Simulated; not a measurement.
YIn3: levels along high-symmetry lines

```xyz
4
Lattice="4.6256 0.0000 0.0000 0.0000 4.6256 0.0000 0.0000 0.0000 4.6256" Properties=species:S:1:pos:R:3 pbc="T T T"
Y     0.0000    0.0000    0.0000
In    0.0000    2.3128    2.3128
In    2.3128    2.3128    0.0000
In    2.3128    0.0000    2.3128
```

Atom numbers follow the list: Y1, In2, In3, In4.

Structure from Materials Project entry mp-20131 (possibly hypothetical), not relaxed further.

Spin–orbit coupling is left out, though it moves levels of the heavy atoms by tenths of an eV or more.

The calculation used DFT, r2SCAN, all-electron LAPW, scalar-relativistic.

Sampling and basis: a Γ-centred 8×8×8 k mesh, Fermi–Dirac smearing of 0.05 eV, basis error target 1 meV/atom, no spin polarisation.

Points in fractions of the reciprocal vectors of this cell: Γ (0, 0, 0), X (0, 0.5, 0), M (0.5, 0.5, 0), R (0.5, 0.5, 0.5). The path joins them by straight lines in the order Γ–X–M–Γ–R–X–R–M; legs that retrace an earlier one aren't tabulated. Energies are in eV from the Fermi level.

Q: Metal or insulator at this level of theory?

A: No gap opens: metallic or semimetallic.

Q: Tabulate bands 40 to 45, counted from the lowest band of the run, along the path.

A: 
| k (1/Å) | point | band 40 | band 41 | band 42 | band 43 | band 44 | band 45 |
| --- | --- | --- | --- | --- | --- | --- | --- |
| 0.00 | Γ | -1.79 | -1.79 | -1.79 | 2.17 | 2.17 | 2.17 |
| 0.17 |  | -1.75 | -1.75 | -1.00 | 1.88 | 1.88 | 2.18 |
| 0.34 |  | -1.66 | -1.66 | 0.00 | 0.98 | 1.51 | 1.51 |
| 0.51 |  | -1.59 | -1.59 | -0.23 | 1.03 | 1.37 | 1.37 |
| 0.68 | X | -1.57 | -1.40 | -1.06 | 1.36 | 1.36 | 1.92 |
| 0.85 |  | -1.45 | -1.38 | -0.19 | 0.79 | 0.94 | 2.24 |
| 1.02 |  | -2.33 | -1.12 | 0.14 | 0.80 | 1.03 | 2.42 |
| 1.19 |  | -3.40 | -0.67 | -0.27 | 1.30 | 1.68 | 2.28 |
| 1.36 | M | -3.97 | -0.41 | -0.41 | 1.40 | 1.87 | 2.59 |
| 1.60 |  | -2.89 | -0.83 | -0.18 | 0.70 | 2.12 | 2.21 |
| 1.84 |  | -1.38 | -1.14 | -0.45 | 0.48 | 1.42 | 2.92 |
| 2.08 |  | -1.70 | -1.55 | -0.37 | 1.15 | 1.45 | 2.49 |
| 2.32 | Γ | -1.79 | -1.79 | -1.79 | 2.17 | 2.17 | 2.17 |
| 2.61 |  | -2.52 | -0.38 | -0.38 | 1.02 | 1.02 | 2.47 |
| 2.91 |  | -3.33 | -1.06 | -1.06 | 1.24 | 2.10 | 2.10 |
| 3.20 |  | -3.38 | -2.24 | -2.24 | -1.62 | 2.95 | 3.10 |
| 3.50 | R | -3.85 | -2.68 | -2.68 | -2.68 | 2.17 | 3.20 |
| 3.74 |  | -3.07 | -2.62 | -2.54 | -1.86 | 2.71 | 3.20 |
| 3.98 |  | -2.47 | -2.13 | -1.86 | 0.22 | 2.52 | 2.83 |
| 4.22 |  | -1.87 | -1.49 | -0.30 | 0.63 | 1.99 | 2.10 |
| 4.46 | X | -1.57 | -1.40 | -1.06 | 1.36 | 1.36 | 1.92 |
| 5.42 | R | -3.85 | -2.68 | -2.68 | -2.68 | 2.17 | 3.20 |
| 5.59 |  | -3.12 | -2.93 | -2.38 | -2.38 | 2.49 | 3.13 |
| 5.76 |  | -3.42 | -1.79 | -1.67 | -1.67 | 2.69 | 2.96 |
| 5.93 |  | -3.82 | -0.85 | -0.85 | -0.18 | 2.62 | 2.80 |
| 6.10 | M | -3.97 | -0.41 | -0.41 | 1.40 | 1.87 | 2.59 |

Run time: the run behind this (4 atoms in its input) took 52 s of wall time on one thread (processor not recorded). The program was a development build.
